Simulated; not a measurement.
A run of the program is set up as follows.

Contents of input.yaml:

```yaml
crystal:
  lattice:
    - [0.0, 2.7675, 2.7675]
    - [2.7675, 0.0, 2.7675]
    - [2.7675, 2.7675, 0.0]
  atoms:
    - { symbol: Ir, position: [0.75, 0.75, 0.75] }
    - { symbol: Ir, position: [0.25, 0.25, 0.25] }
    - { symbol: P, position: [0.0, 0.0, 0.0] }
kpoints:
  mp_grid: { grid: [8, 8, 8] }
  band_path:
    path:
      - [0.0, 0.0, 0.0]
      - [0.5, 0.0, 0.5]
      - [0.5, 0.25, 0.75]
      - [0.375, 0.375, 0.75]
      - [0.0, 0.0, 0.0]
      - [0.5, 0.5, 0.5]
      - [0.625, 0.25, 0.625]
      - [0.5, 0.25, 0.75]
    npoints: 6
scf:
  occupations: { method: fermi_dirac, width: 0.05 }
hamiltonian:
  xc: pbesol
  pseudopotentials: { kind: all_electron, lapw: { basis_error: 0.002 } }
output:
  forces: true
  stress: true
  eigenvalues: true
```

Potentials or basis: all-electron LAPW, scalar-relativistic.

Launch:

```bash
$ dft run input.yaml --threads 2 --pin off --max-ram 8192MiB --backend cpu --events-out ev --progress --plain --runs-dir out
```

Question: Estimate the band gap along the path.

Answer: None (metal or under the smearing width).

Question: Estimate the pressure.

Answer: -0.2 GPa.

Levels at the corners of the path, in eV from the Fermi level:
| point | band 45 | band 46 | band 47 | band 48 | band 49 | band 50 | band 51 | band 52 |
| --- | --- | --- | --- | --- | --- | --- | --- | --- |
| Γ | -0.56 | 0.38 | 1.62 | 1.62 | 4.42 | 4.42 | 4.42 | 4.94 |
| X | -2.46 | -0.90 | -0.90 | -0.07 | 1.47 | 1.72 | 5.42 | 6.49 |
| W | -2.57 | -1.79 | -1.41 | -1.02 | 1.82 | 1.82 | 7.34 | 7.34 |
| K | -2.19 | -2.01 | -1.29 | -0.87 | 1.87 | 2.00 | 5.34 | 8.06 |
| Γ | -0.56 | 0.38 | 1.62 | 1.62 | 4.42 | 4.42 | 4.42 | 4.94 |
| L | -2.84 | -2.64 | -2.64 | -2.53 | 3.76 | 4.43 | 4.43 | 8.08 |
| U | -2.19 | -2.01 | -1.29 | -0.87 | 1.87 | 2.00 | 5.34 | 8.06 |
| W | -2.57 | -1.79 | -1.41 | -1.02 | 1.82 | 1.82 | 7.34 | 7.34 |

Caveat: spin-orbit coupling is left out, which moves the levels of the heavy elements.

Timing: the PBEsol band structure behind this (3 atoms in its input) needed 6.8 s of wall time on 2 threads of AMD EPYC 9R45 (Zen 5), with a peak memory of 0.42 GiB. The host was shared, and the program was a development build.
